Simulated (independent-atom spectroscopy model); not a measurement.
# Photoelectron survey of TiZnBi₂O₆

Material: TiZnBi₂O₆, density 7.133 g/cm³ (from a DFT-relaxed cell). Simulated without chemical shifts from Dirac-Slater cross sections, dipole angular factors and TPP-2M paths; analyser transmission is flat. The TPP-2M gap parameter is set to 0, which shortens the paths if the solid is an insulator. At this photon energy non-dipole terms are ignored and TPP-2M is extrapolated. Listed are full shells bound by more than 14 eV, with kinetic energy above 150 eV and area above 1 % of the strongest (a doublet is listed only if both partners pass the cuts on binding and kinetic energy, and then whole if its stronger partner passes 1 %); Auger lines and the 2s levels of N, O and F are left out, and shallow levels are bands in real solids.

Conditions: photon energy 2984.3 eV, 54.7° between source and analyser.

```csv
binding energy (eV),assignment,relative intensity
23.8,Bi 5d5/2,8.5
26.9,Bi 5d3/2,6.3
32.6,Ti 3p,1.1
58.7,Ti 3s,1.1
88.6,Zn 3p3/2,3.0
91.4,Zn 3p1/2,1.6
92.6,Bi 5p3/2,8.5
119.0,Bi 5p1/2,4.0
139.8,Zn 3s,2.6
157.0,Bi 4f7/2,27.6
159.3,Bi 5s,3.6
162.3,Bi 4f5/2,22.0
440.1,Bi 4d5/2,59.6
453.8,Ti 2p3/2,5.4
460.2,Ti 2p1/2,2.8
464.0,Bi 4d3/2,42.5
532.0,O 1s,20.7
560.9,Ti 2s,6.6
678.8,Bi 4p3/2,35.8
805.2,Bi 4p1/2,14.8
939.0,Bi 4s,11.3
1021.8,Zn 2p3/2,19.4
1044.9,Zn 2p1/2,10.2
1196.2,Zn 2s,11.4
2580.0,Bi 3d5/2,100.0
2688.0,Bi 3d3/2,58.4
```

Question: How do the shares of the listed intensity compare with the atomic fractions?

Answer: Bi: 82.4 % of the intensity, 20.0 % of the atoms; Zn: 9.9 % of the intensity, 10.0 % of the atoms; O: 4.2 % of the intensity, 60.0 % of the atoms; Ti: 3.5 % of the intensity, 10.0 % of the atoms. Subshell cross sections and mean free paths differ from peak to peak.
